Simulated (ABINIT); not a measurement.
Runs of ABINIT 10.8.3 (patched build) on LaAg. It takes space group Pm-3m (No. 221, cubic). The conventional cell has a = 3.760 Å, b = 3.760 Å, c = 3.760 Å, α = 90.00°, β = 90.00°, γ = 90.00°. La (site symmetry m-3m) has 8 Ag at 3.26 Å as nearest neighbours. Ag (site symmetry m-3m) is surrounded by 8 La at 3.26 Å. 

```tsv
task	level	potentials or basis	cell	k mesh	cutoff (eV)	smearing	fine-grid cutoff	bands in the sums	broadening (eV)	scissor shift (eV)	tensor components	gap on the mesh (eV)	pressure (GPa)
single point	PBEsol	PseudoDojo NC SR PBEsol v0.4.1 standard	as given	5 × 5 × 5	1361	fermi-dirac 0.05 eV	-	-	-	-	-	none	(a)
positron lifetime	LDA	JTH PAW LDA v2.0	as given	5 × 5 × 5	408	methfessel-paxton 0.136 eV	816.342 eV	-	-	-	-	none	-2.4
optical spectrum	PBEsol	PseudoDojo NC SR PBEsol v0.4.1 standard	as given	12 × 12 × 12, shifted	1361	fermi-dirac 0.1 eV	-	23	0.1	0	[11]	-	-0.4
relaxation of cell and atoms	LDA	JTH PAW LDA v2.0	relaxed	5 × 5 × 5	544	fermi-dirac 0.05 eV	1088.46 eV	-	-	-	-	none	0.0
```

Alike in all rows: no spin polarisation.

Problem. Estimate the missing entries.

Solution. (a) -0.3.

Caveats: the PAW basis is incomplete for the positron (some runs); the intraband (Drude) term is left out (some runs); spectra need much finer meshes, so this one isn't converged (some runs).

A k mesh can miss the band edges, and the runs leave out spin-orbit coupling on Ag, La.

A gap of «none» marks a metal or a gap under the smearing width.

Not every run made on this cell is shown here.

Timing: 4 timed runs behind this (inputs of 2 atoms) took 7.2 s to 5.1 min of wall time each, on 1 to 4 threads or MPI ranks of AMD EPYC 9R45 (Zen 5) or Arm Neoverse V1. For example: LDA cell relaxation, 7.2 s on 4 MPI ranks; PBEsol single point, 31 s on 4 MPI ranks. The times give a sense of scale, and aren't a controlled comparison. The hosts were shared with other jobs.
